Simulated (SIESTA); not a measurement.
The system is CaC2.

```
CELL_PARAMETERS angstrom
-1.93430 1.93430 3.20211
1.93430 -1.93430 3.20211
1.93430 1.93430 -3.20211
ATOMIC_POSITIONS crystal
Ca 0.00000 0.00000 0.00000
C 0.40211 0.40211 0.00000
C 0.59789 0.59789 0.00000
```

The cell comes from a database or a generator and needn't be the stable form of this composition.

| Quantity | Value |
| --- | --- |
| Program | SIESTA 5.4.2 |
| Task | relaxation of cell and atoms |
| Functional | PBE |
| Potentials or basis | PseudoDojo 0.4 standard (PBE files) |
| Basis | DZP (energy shift 0.003 Ry; two zetas on semicore shells; d shell added on Ca) |
| Grid cutoff | 800 Ry |
| Energy shift | 0.003 Ry |
| k mesh | 7 × 7 × 7 |
| Occupations | fermi-dirac, width 0.05 eV |
| Spin | no spin polarisation |

At the start: pressure 4.4 GPa; volume 15.97 Å³/atom.

Task: How do energy, volume and symmetry change on relaxing?

Result: Over 9 steps the energy falls by 19.6 meV/atom and the volume is 16.11 Å³/atom (+0.9 %); space group I4/mmm (No. 139, to 0.05 Å).

The path:
```tsv
step	energy change (eV)	largest force (eV/Å)	pressure (GPa)	volume (Å³)
1	0.0000	3.1799	4.37	47.92
2	0.0624	3.7568	-4.69	48.22
3	-0.0566	0.5073	-0.33	48.07
4	-0.0584	0.0954	0.42	48.07
5	-0.0585	0.0013	0.27	48.10
6	-0.0585	0.0229	0.21	48.12
7	-0.0586	0.0506	0.02	48.26
8	-0.0586	0.0270	-0.03	48.32
9	-0.0587	0.0021	-0.02	48.34
```

Final structure:
```
CELL_PARAMETERS angstrom
-1.93886 1.93887 3.21468
1.93887 -1.93886 3.21468
1.93887 1.93887 -3.21467
ATOMIC_POSITIONS crystal
Ca 0.00000 0.00000 0.00000
C 0.39949 0.39949 0.00000
C 0.60051 0.60051 0.00000
```

Caveat: the basis of atomic orbitals isn't converged, which shifts pressures, moduli and gaps.

The SIESTA run behind this (3 atoms in its input, 2 SCF iterations) needed 8.5 min (wall time) on one thread of Arm Neoverse V1. The host was shared with other jobs.
